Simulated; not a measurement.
**Calculated gradients around a point defect for ZnS with Se replacing S**

Defect: Se replacing S, neutral cell, 36 atoms; a supercell of ZnS (space group P6_3mc) built from a structure deposited in the COD, with the ions relaxed around the defect (PBE).

Space group P31m (No. 157); a = 6.6026, c = 18.6900 Å, γ = 120.00°.

```
site  Wyckoff  site symmetry       x       y       z
 Zn1       3c            ..m  0.6656  0.6656  0.9988
 Zn4       3c            ..m  0.6675  0.6675  0.5011
 Zn7       1a            3.m  0.0000  0.0000  0.1617
 Zn8       2b            3..  0.3333  0.6667  0.1663
Zn10       3c            ..m  0.0000  0.6666  0.6672
Zn13       3c            ..m  0.0000  0.6551  0.3353
Zn16       1a            3.m  0.0000  0.0000  0.8332
Zn17       2b            3..  0.3333  0.6667  0.8327
 S19       3c            ..m  0.6644  0.6644  0.1237
 S22       3c            ..m  0.6669  0.6669  0.6260
  Se       1a            3.m  0.0000  0.0000  0.2915
 S26       2b            3..  0.3333  0.6667  0.2913
 S28       3c            ..m  0.0000  0.6669  0.7917
 S31       3c            ..m  0.0000  0.6652  0.4597
 S34       1a            3.m  0.0000  0.0000  0.9579
 S35       2b            3..  0.3333  0.6667  0.9572
```

One atom of each set is listed.

Level of theory: DFT, PBE, plane waves and PAW, scalar-relativistic, 420 eV cutoff, Γ-centred 3×3×1 k-points, Fermi–Dirac smearing 0.01 eV.

Conventions: |V_zz| ≥ |V_yy| ≥ |V_xx|, η = (V_xx − V_yy)/V_zz, C_Q = eQV_zz/h.

Moments used: Q(67Zn) = 122.0 mb; Q(33S) = -69.40 mb. A dash for C_Q marks nuclei without such a moment.

The last gradient column comes from a run on the pure host: its own cell of 12 atoms at the same lattice, PBE, 8×8×2 k-points, ions relaxed with PBE. Small differences can come from the two k-meshes.

Q: What gradients do the nuclei at and around the defect feel?

A: The run is not spin-polarised.

| site | atoms alike | distance (Å) | to the next image (Å) | V_zz (10²¹ V/m²) | η | C_Q (MHz) | V_zz (η) in the pure host |
| --- | --- | --- | --- | --- | --- | --- | --- |
| Se | 1 | 0.00 | 6.60 | 0.76 | 0.00 | – | S 0.006 (0.00) |
| Zn13 | 3 | 2.42 | 4.40 | 0.74 | 0.25 | 2.19 | 0.051 (0.00) |
| Zn7 | 1 | 2.43 | 7.03 | 0.75 | 0.00 | 2.20 | 0.073 (0.00) |
| S26 | 2 | 3.81 | 3.81 | 0.91 | 0.00 | -1.53 | 0.006 (0.00) |
| S19 | 3 | 3.84 | 5.39 | 0.44 | 0.62 | -0.744 | 0.16 (0.00) |
| S31 | 3 | 3.84 | 5.40 | 0.51 | 0.67 | -0.858 | 0.075 (0.00) |
| Zn8 | 2 | 4.47 | 4.47 | 0.088 | 0.00 | 0.261 | 0.073 (0.00) |
| Zn4 | 3 | 4.49 | 5.90 | -0.13 | 0.41 | -0.398 | -0.072 (0.00) |
| Zn1 | 3 | 5.90 | 7.02 | 0.14 | 0.56 | 0.418 | -0.072 (0.00) |
| S34 | 1 | 6.23 | 9.08 | -0.033 | 0.00 | 0.055 | 0.075 (0.00) |
| S22 | 3 | 6.63 | 7.65 | 0.100 | 0.93 | -0.168 | 0.16 (0.00) |
| S35 | 2 | 7.32 | 7.32 | -0.077 | 0.00 | 0.129 | 0.075 (0.00) |
| Zn17 | 2 | 9.38 | 9.38 | 0.005 | 0.00 | 0.015 | 0.051 (0.00) |
| S28 | 3 | 9.60 | 9.60 | -0.17 | 0.01 | 0.284 | 0.006 (0.00) |

The nearest sites are listed, then the nearest (where missing) and the farthest of each element: 14 of 16 sites, with |V_zz| up to 0.021 on the others.

Against the pure host, among the host's own atoms, the gradient tensor moves most on S26 at 3.81 Å, by 0.91 along its most changed direction (V_zz from 0.006 to 0.91); on S28, the farthest listed (9.60 Å), it moves by 0.17. On Zn13, S19, S31 and Zn1 the largest value lies along another axis than in the host, so the two V_zz can't be compared directly. On S35 the defect's part outweighs the host's, and V_zz turns sign along the same axis.

The impurity has 4 Zn at 2.42–2.43 Å.

The defect repeats with the cell of 36 atoms, so it feels its images. S26, Zn8, S35, Zn17 and S28 lie about as near to a second image as to the first, so V_zz and η there (zeros too) aren't those beside a lone defect. The relaxation keeps the site symmetry 3m of the start, so the impurity can move only along its axis; a start off the site could end lower. Where η is near 1 the sign of V_zz means little.

Of two timed runs behind this (inputs of 12 to 36 atoms), the shorter took 1.7 min of wall time and the longer 3.8 min, on one thread of Arm Neoverse N1 or Arm Neoverse V1. Launch command: `dft run input.yaml --threads 1 --pin off --max-ram 3072MiB --backend cpu --events-out ev --progress --plain --runs-dir out`. The machines were shared with other jobs. The program was a development build.
